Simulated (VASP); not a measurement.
# MnO3 (Imma) in VASP: notebook

Aim: see how the results for MnO3 move with the level of theory and the settings. Levels: LDA+U, revPBE+U. Tasks: optical spectrum, atomic charges.

Everything below comes from runs of VASP 6.6.1. Logs are shortened: lines on timing, memory, paths and dates and some standing lists are left out, and cuts for length are marked.

## Step 1: The structure

Symmetry: Imma, No. 74, orthorhombic system. The conventional cell has a = 5.689 Å, b = 6.276 Å, c = 5.213 Å, α = 90.00°, β = 90.00°, γ = 90.00°. Mn (site symmetry 2/m) has 2 O at 1.84 Å as nearest neighbours. Around O (site symmetry 2) lie 1 O at 1.37 Å. O (site symmetry mm2) is surrounded by 2 Mn at 1.84 Å.

The cell comes from a database or a generator and needn't be the stable form of this composition.

## Step 2: Optical spectrum, LDA+U, collinear spin, ferromagnetic start

The input, INCAR:

```
SYSTEM = MnO3
ALGO = Fast
CSHIFT = 0.1
EDIFF = 1E-6
ENCUT = 520
ISIF = 2
ISMEAR = 0
ISPIN = 2
LASPH = .TRUE.
LCHARG = .FALSE.
LDAU = .TRUE.
LDAUJ = 1 0
LDAUL = 2 -1
LDAUPRINT = 1
LDAUTYPE = 1
LDAUU = 6 0
LMAXMIX = 4
LOPTICS = .TRUE.
LORBIT = 11
LREAL = .FALSE.
LWAVE = .FALSE.
MAGMOM = 4 4 0 0 0 0 0 0
NBANDS = 63
NEDOS = 2000
NELM = 100
PREC = Accurate
SIGMA = 0.01
```

The input, KPOINTS:

```
k-points
0
G
  7 7 7
  0 0 0
```

The input, POSCAR:

```
MnO3
1.0
   -2.8445430000      3.1381730000      2.6064000000
    2.8445430000     -3.1381730000      2.6064000000
    2.8445430000      3.1381730000     -2.6064000000
Mn O
2 6
Direct
    0.0000000000      0.0000000000      0.0000000000
    0.5000000000      0.0000000000      0.5000000000
    0.8906730000      0.5000000000      0.8906730000
    0.1093270000      0.0000000000      0.6093270000
    0.8906730000      0.0000000000      0.3906730000
    0.1093270000      0.5000000000      0.1093270000
    0.4339510000      0.1839510000      0.2500000000
    0.5660490000      0.8160490000      0.7500000000
```

Potentials or basis: VASP PAW LDA potentials, release 64 (Mn_pv, O).

Started as:

```bash
$ cat potpaw_LDA.64/Mn_pv/POTCAR potpaw_LDA.64/O/POTCAR > POTCAR
$ mpirun -np 1 vasp_std > vasp.out
```

OUTCAR:

```text
SYSTEM = MnO3
   EDIFF = 1E-6
   ENCUT = 520
   ISIF = 2
   ISMEAR = 0
   ISPIN = 2
   LASPH = .TRUE.
   LORBIT = 11
   LREAL = .FALSE.
   NELM = 100
   PREC = Accurate

 ion  position               nearest neighbor table
   1  0.000  0.000  0.000-   7 1.84   8 1.84   6 2.12   4 2.12   5 2.12   3 2.12   2 3.14   2 3.14

   2  0.500  0.000  0.500-   7 1.84   8 1.84   5 2.12   3 2.12   4 2.12   6 2.12   1 3.14   1 3.14

   3  0.891  0.500  0.891-   6 1.37   1 2.12   2 2.12
   4  0.109  0.000  0.609-   5 1.37   2 2.12   1 2.12
   5  0.891  0.000  0.391-   4 1.37   2 2.12   1 2.12
   6  0.109  0.500  0.109-   3 1.37   2 2.12   1 2.12
   7  0.434  0.184  0.250-   1 1.84   2 1.84
   8  0.566  0.816  0.750-   1 1.84   2 1.84

  LATTYP: Found a body centered orthorhombic cell.
 ALAT       =     5.2128000000
 B/A-ratio  =     1.0913685543
 C/A-ratio  =     1.2040258594

  Lattice vectors:

 A1 = (   2.8445430000,  -3.1381730000,   2.6064000000)
 A2 = (  -2.8445430000,  -3.1381730000,  -2.6064000000)
 A3 = (   2.8445430000,   3.1381730000,  -2.6064000000)

Analysis of symmetry for initial positions (statically):
=====================================================================
 Subroutine PRICEL returns:
 Original cell was already a primitive cell.

 Routine SETGRP: Setting up the symmetry group for a
 body centered orthorhombic supercell.

 Subroutine GETGRP returns: Found  8 space group operations
 (whereof  4 operations were pure point group operations)
 out of a pool of  8 trial point group operations.

The static configuration has the point symmetry C_2h.
 The point group associated with its full space group is D_2h.

Analysis of symmetry for dynamics (positions and initial velocities):
=====================================================================
 Subroutine PRICEL returns:
 Original cell was already a primitive cell.

 Routine SETGRP: Setting up the symmetry group for a
 body centered orthorhombic supercell.

 Subroutine GETGRP returns: Found  8 space group operations
 (whereof  4 operations were pure point group operations)
 out of a pool of  8 trial point group operations.

The dynamic configuration has the point symmetry C_2h.
 The point group associated with its full space group is D_2h.

Analysis of structural, dynamic, and magnetic symmetry:
=====================================================================
 Subroutine PRICEL returns:
 Original cell was already a primitive cell.

 Routine SETGRP: Setting up the symmetry group for a
 body centered orthorhombic supercell.

 Subroutine GETGRP returns: Found  8 space group operations
 (whereof  4 operations were pure point group operations)
 out of a pool of  8 trial point group operations.

The overall configuration has the point symmetry C_2h.
 The point group associated with its full space group is D_2h.

 Subroutine INISYM returns: Found  8 space group operations
 (whereof  4 operations are pure point group operations),
 and found     1 'primitive' translations

----------------------------------------------------------------------------------------

                                     Primitive cell

  volume of cell :      93.0659

  direct lattice vectors                    reciprocal lattice vectors
[... 229 lines left out ...]
 k-point     1 :       0.0000    0.0000    0.0000
  band No.  band energies     occupation
      1     -47.9542      1.00000
      2     -47.9108      1.00000
      3     -47.7404      1.00000
      4     -47.7368      1.00000
      5     -47.7276      1.00000
      6     -47.7274      1.00000
[... 2201 lines left out ...]
     42      12.2822      0.00000
     43      13.5015      0.00000

 [... further k-points ...]

 [bands above 43 left out]

------------------------ aborting loop because EDIFF is reached ----------------------------------------

  FORCE on cell =-STRESS in cart. coord.  units (eV):
  Direction    XX          YY          ZZ          XY          YZ          ZX
  --------------------------------------------------------------------------------------
  -------------------------------------------------------------------------------------
  Total       -5.0414048     -8.7103343     -4.9251786      0.0000000      0.0000000      0.0000000
  in kB      -86.7904033   -149.9529330    -84.7895094      0.0000000      0.0000000      0.0000000
  external PRESSURE =    -107.1776152 kB  Pullay stress =       0.0000000 kB

 VOLUME and BASIS-vectors are now :
 -----------------------------------------------------------------------------
  energy-cutoff  :      520.00
  volume of cell :       93.07
      direct lattice vectors                 reciprocal lattice vectors
    -2.844543000  3.138173000  2.606400000     0.000000000  0.159328374  0.191835482
     2.844543000 -3.138173000  2.606400000     0.175775160  0.000000000  0.191835482
     2.844543000  3.138173000 -2.606400000     0.175775160  0.159328374  0.000000000

 POSITION                                       TOTAL-FORCE (eV/Angst)
 -----------------------------------------------------------------------------------
      0.00000      0.00000      0.00000        -0.000000      0.000000      0.000000
      0.00000      3.13817      0.00000        -0.000000     -0.000000      0.000000
      1.42227      4.02109      1.30320        -0.000000      0.403607      0.000000
      1.42227      2.25526     -1.30320         0.000000     -0.403607      0.000000
     -1.42227      4.02109      1.30320        -0.000000      0.403607      0.000000
      1.42227     -0.88291      1.30320         0.000000     -0.403607      0.000000
      0.00000      1.56909      0.95890        -0.000000      0.000000     -0.647621
      2.84454      1.56909      1.64750         0.000000     -0.000000      0.647621
 -----------------------------------------------------------------------------------
    total drift:                               -0.000000     -0.000000      0.000000

  FREE ENERGIE OF THE ION-ELECTRON SYSTEM (eV)
  ---------------------------------------------------
  free  energy   TOTEN  =       -54.6023954279 eV

  energy  without entropy=      -54.6021748636  energy(sigma->0) =      -54.60228515

 electrical conductivity sigma (Mega S m-1) (frequency dependency in vasprun.xml)
  --------------------------------------------------------------------------------------
       0.005       0.000       0.000
       0.000       0.004       0.000
       0.000       0.000       0.006

  frequency dependent IMAGINARY DIELECTRIC FUNCTION (independent particle, no local field effects) density-density
     E(ev)      X         Y         Z        XY        YZ        ZX
  --------------------------------------------------------------------------------------------------------------
     0.00000     0.00000     0.00000     0.00000     0.00000     0.00000     0.00000
     0.89660     8.57283    11.55121     5.32044     0.00000    -0.00000     0.00000
     1.79320     2.18116     4.27372     1.05055     0.00000     0.00000     0.00000
     2.68981     1.24633    11.18271     2.72373     0.00000    -0.00000     0.00000
     3.58641     1.31866     4.04627     2.78908     0.00000    -0.00000     0.00000
     4.48301     2.17698     8.91820     2.38452     0.00000    -0.00000     0.00000
[... 92 lines left out ...]
    87.86698     0.00015     0.00016     0.00015     0.00000     0.00000     0.00000
    88.76359     0.00014     0.00016     0.00014     0.00000     0.00000     0.00000

  frequency dependent      REAL DIELECTRIC FUNCTION (independent particle, no local field effects) density-density
     E(ev)        X           Y           Z          XY          YZ          ZX
  --------------------------------------------------------------------------------------------------------------
     0.00000   125.33124    81.96917    52.69472     0.00000    -0.00000     0.00000
     0.89660    -7.39904    -0.40147    -1.81045     0.00000     0.00000     0.00000
     1.79320    -0.20970     5.83161     2.91192     0.00000     0.00000     0.00000
     2.68981     1.45099     6.89506     4.76035     0.00000     0.00000     0.00000
     3.58641     2.35156     4.00195     1.39853     0.00000    -0.00000     0.00000
     4.48301     2.03882     1.82780     2.71905     0.00000     0.00000     0.00000
[... 92 lines left out ...]
    87.86698     0.94581     0.93737     0.94456     0.00000     0.00000     0.00000
    88.76359     0.94709     0.93881     0.94587     0.00000     0.00000     0.00000

  frequency dependent IMAGINARY DIELECTRIC FUNCTION (independent particle, no local field effects) current-current
     E(ev)      X         Y         Z        XY        YZ        ZX
  --------------------------------------------------------------------------------------------------------------
     0.00000   429.90903   273.71307   195.38809     0.00000     0.00000     0.00000
     0.89660     6.56984    11.12088     4.60691     0.00000    -0.00000     0.00000
     1.79320     2.03894     4.80323     1.26080     0.00000    -0.00000     0.00000
     2.68981     1.27936    11.60885     3.00286     0.00000    -0.00000     0.00000
     3.58641     1.39257     4.21117     2.80818     0.00000     0.00000     0.00000
     4.48301     2.22177     8.94973     2.46017     0.00000    -0.00000     0.00000
[... 92 lines left out ...]
    87.86698     0.00002     0.00002     0.00002     0.00000     0.00000     0.00000
    88.76359     0.00002     0.00002     0.00002     0.00000     0.00000     0.00000

  frequency dependent      REAL DIELECTRIC FUNCTION (independent particle, no local field effects) current-current
     E(ev)        X           Y           Z          XY          YZ          ZX
  --------------------------------------------------------------------------------------------------------------
     0.00000    16.12322    11.13352    16.51940     0.00000     0.00000     0.00000
     0.89660    -7.40279    -1.96830    -2.22744     0.00000     0.00000     0.00000
     1.79320    -0.00538     5.58616     2.97098     0.00000    -0.00000     0.00000
     2.68981     1.55326     6.15868     4.62944     0.00000    -0.00000     0.00000
     3.58641     2.38836     3.83746     1.28802     0.00000     0.00000     0.00000
     4.48301     2.01171     1.46492     2.64030     0.00000    -0.00000     0.00000
[... 92 lines left out ...]
    87.86698     0.94599     0.93747     0.94463     0.00000    -0.00000     0.00000
    88.76359     0.94727     0.93892     0.94594     0.00000    -0.00000     0.00000

 total charge

# of ion       s       p       d       tot
------------------------------------------
    1        0.284   6.353   4.849  11.487
    2        0.284   6.353   4.849  11.487
    3        1.571   3.312   0.000   4.884
    4        1.571   3.312   0.000   4.884
    5        1.571   3.312   0.000   4.884
    6        1.571   3.312   0.000   4.884
    7        1.569   3.371   0.000   4.940
    8        1.569   3.371   0.000   4.940
--------------------------------------------------
tot          9.992  32.698   9.698  52.387

 magnetization (x)

# of ion       s       p       d       tot
------------------------------------------
    1        0.019   0.029   3.681   3.729
    2        0.019   0.029   3.681   3.729
    3        0.003  -0.260   0.000  -0.257
    4        0.003  -0.260   0.000  -0.257
    5        0.003  -0.260   0.000  -0.257
    6        0.003  -0.260   0.000  -0.257
    7       -0.001  -0.198   0.000  -0.199
    8       -0.001  -0.198   0.000  -0.199
--------------------------------------------------
tot          0.049  -1.378   7.361   6.032
```

Run time: 15 min. Hardware: 1 thread of Intel Xeon 6975P-C (Granite Rapids), shared host; peak memory 1.2 GiB.

Results:

* Free energy: -54.6024 eV
* Pressure: -10.7 GPa
* Largest force: 0.648 eV/Å
* Band gap on the k mesh: none (metal or under the smearing width)
* Net moment: 6.00 μB per cell
* Site moments: Mn +3.73; O -0.26, -0.20 μB
* Valence electrons inside the program's atomic spheres: Mn 11.49; O 4.88, 4.94

Forces in eV/Å, atoms in the order of the input:
```
Mn   0.000  0.000  0.000
Mn   0.000  0.000  0.000
O    0.000  0.404  0.000
O    0.000 -0.404  0.000
O    0.000  0.404  0.000
O    0.000 -0.404  0.000
O    0.000  0.000 -0.648
O    0.000  0.000  0.648
```

Stress tensor (GPa, compression positive):
```
 -8.68   0.00   0.00
  0.00 -15.00   0.00
  0.00   0.00  -8.48
```

Levels at points of the mesh, in eV from the Fermi level:
Spin up:
| k point | band 30 | band 31 | band 32 | band 33 | band 34 | band 35 | band 36 | band 37 | band 38 | band 39 |
| --- | --- | --- | --- | --- | --- | --- | --- | --- | --- | --- |
| (0.00, 0.00, 0.00) | -2.21 | -1.24 | -0.45 | -0.35 | -0.23 | 0.67 | 1.23 | 1.61 | 3.29 | 5.13 |
Spin down:
| k point | band 24 | band 25 | band 26 | band 27 | band 28 | band 29 | band 30 | band 31 | band 32 | band 33 |
| --- | --- | --- | --- | --- | --- | --- | --- | --- | --- | --- |
| (0.00, 0.00, 0.00) | -2.25 | -1.98 | -1.45 | -0.73 | -0.12 | 2.38 | 3.29 | 3.34 | 3.35 | 3.96 |

Dielectric function (mean over the directions given):
```
energy (eV)  real part  imaginary part
       0.27      15.15           52.64
       0.90      -3.20            8.48
       1.61       2.72            3.02
       2.24       4.96            2.69
       2.96       2.83            4.71
       3.59       2.58            2.72
       4.30       2.98            4.38
       5.02       1.52            3.29
       5.65       1.30            3.07
       6.37       0.50            2.73
       6.99       0.58            1.84
       7.71       1.07            1.42
       8.43       1.18            1.31
       9.06       1.42            1.22
       9.77       1.69            1.45
      10.40       1.67            1.44
      11.12       1.57            1.54
      11.75       1.62            1.48
      12.46       2.13            1.76
      13.18       0.58            3.75
      13.81       0.26            1.68
      14.53       0.90            1.31
      15.15       0.79            1.56
      15.87       0.83            1.48
      16.59       0.65            1.64
      17.21       0.65            1.53
      17.93       0.56            1.50
      18.56       0.40            1.44
      19.28       0.26            1.36
      19.99       0.18            1.18
```

Eigenvalues of the final occupation matrices:
```
    site  spin  trace               eigenvalues
site 1 d     1   4.28  0.55 0.90 0.94 0.94 0.95
site 1 d     2   0.60  0.03 0.07 0.08 0.11 0.29
site 2 d     1   4.28  0.55 0.90 0.94 0.94 0.95
site 2 d     2   0.60  0.03 0.07 0.08 0.11 0.29
```

Caveat: spectra need much finer meshes, so this one isn't converged; independent-particle spectra lack excitons; the intraband (Drude) part of a metal's response may be missing; only a ferromagnetic start was run, and an antiferromagnetic order may lie lower in energy. The state reached can hang on the start; a lower one may exist.

(Part 1 of 2 ends here.)
